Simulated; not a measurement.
# Energy ranking of RbH₂N structures

All numbers below come from an electronic-structure code, DFT PBE, scalar-relativistic, plane waves, PAW. All cells share a 420 eV cutoff and Γ-centred k meshes spaced at most 0.3 Å⁻¹ (0.19 for metals, 2π included).

These are static lattice energies at zero pressure. The comparison covers the computed candidates alone. For metals, differences of a few meV/atom aren't resolved. Magnetic atoms first started from parallel or listed moments, and other orders weren't tried. A dash marks a run without spin. The functional can misorder magnetic and non-magnetic phases.

```
#                              started from         space group  atoms  V (Å³/atom)  ΔE (meV/atom)  gap on mesh (eV)  net m per atom / largest site m (μB)  rattle test
1                             database cell     P2_1/m (No. 11)      8         16.2              0              1.91                                     -      returns
2  sites of a reported LiNbO2 cell, changed  P6_3/mmc (No. 194)      8         14.5           1373              0.00                                     -            -
3          sites of a reported ZnCu2Ni cell    P4/mmm (No. 123)      4         18.8           2079              0.00                           0.50 / 2.46            -
4            sites of a reported KAlO2 cell     Fd-3m (No. 227)      8         58.6           2226              0.00                           0.50 / 2.98      returns
```

The lowest structure: Space group P2_1/m (No. 11), monoclinic, a = 4.924 Å, b = 4.052 Å, c = 6.564 Å, β = 98.6°. Around Rb lie 4 H at 2.95–2.96 Å, 3 N at 2.95–3.12 Å, 2 H at 3.17 Å and 2 N at 3.31 Å (next N at 3.65 Å); around H lie 1 N at 1.03 Å; N is coordinated by 2 H at 1.03 Å. Its energy against the elements is -0.321 eV/atom. Energies over the elements count from the lowest elemental structures computed at the same level (H₂, N₂ as molecules), with no empirical corrections.

Space group P2_1/m (No. 11). a = 4.924 Å, b = 4.052 Å, c = 6.564 Å, α = 90.00°, β = 98.60°, γ = 90.00°
```
atom  site  symmetry       x       y       z
  Rb    2e         m  0.2065  0.2500  0.3046
   H    4f         1  0.3271  0.4459  0.8589
   N    2e         m  0.2810  0.2500  0.7593
```

The second: Space group P6_3/mmc (No. 194), hexagonal, a = 4.088 Å, c = 8.031 Å. Rb is coordinated by 6 H at 2.86 Å and 6 N at 3.10 Å (next H at 3.36 Å); around H lie 1 H at 0.77 Å; around N lie 6 H at 2.39 Å.

Timing: 10 of the runs behind this took 4 s to 2.2 min of wall time each (median 26 s), on 1 to 2 threads of Arm Neoverse V1 (where recorded). For example: PBE relaxation (2 runs, 2 atoms), 9.1 to 25 s each on one thread; PBE cell relaxation (5 runs, 4 to 8 atoms), 27 s to 2.2 min each on 1 to 2 threads. Launch command of the longest: `dft run input.yaml --threads 1 --pin off --max-ram 2560MiB --backend cpu --events-out ev --progress --plain --runs-dir out`. This isn't a like-for-like benchmark. Some hosts were shared, so the times are rough. The program was a development build.
